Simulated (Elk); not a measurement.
Crystal: HoBi.

```xyz
2
Lattice="0.0000 3.1140 3.1140 3.1140 0.0000 3.1140 3.1140 3.1140 0.0000" Properties=species:S:1:pos:R:3 pbc="T T T"
Bi    3.1140    3.1140    3.1140
Ho    0.0000    0.0000    0.0000
```

Base run:

* Program: Elk 11.2.3 (patched build)
* Functional: PBE
* Potentials or basis: APW+lo
* rgkmax: 8
* k mesh: 7 × 7 × 7
* Occupations: fermi-dirac, width 0.05 eV
* Spin: collinear spin, ferromagnetic start, spin-orbit coupling
* Seed fields in the spheres: [0.0, 4.0] a.u.

Its results: net moment 3.54 μB per cell; site moments Bi -0.01; Ho +3.51 μB.

The run is repeated on the same cell with these changes: spin from collinear spin, ferromagnetic start, spin-orbit coupling to collinear spin, ferromagnetic start; tasks from [0, 21, 33, 43, 53, 73] to [0, 21]. What comes out?

Net moment 3.75 μB per cell; site moments Bi +0.00; Ho +3.69 μB.

Caveats: no other magnetic states were tried; the magnetic or orbital state may not be the lowest; some core charge leaks from the spheres.

Wall times with 2 atoms in the input: PBE band structure, 64 s; PBE band structure with spin-orbit coupling, 5.3 min. They ran on 4 threads of Arm Neoverse V1. Launch command: `OMP_NUM_THREADS=4 elk`. The times give a sense of scale, and aren't a controlled comparison. The hosts were shared with other jobs, which can slow a run.
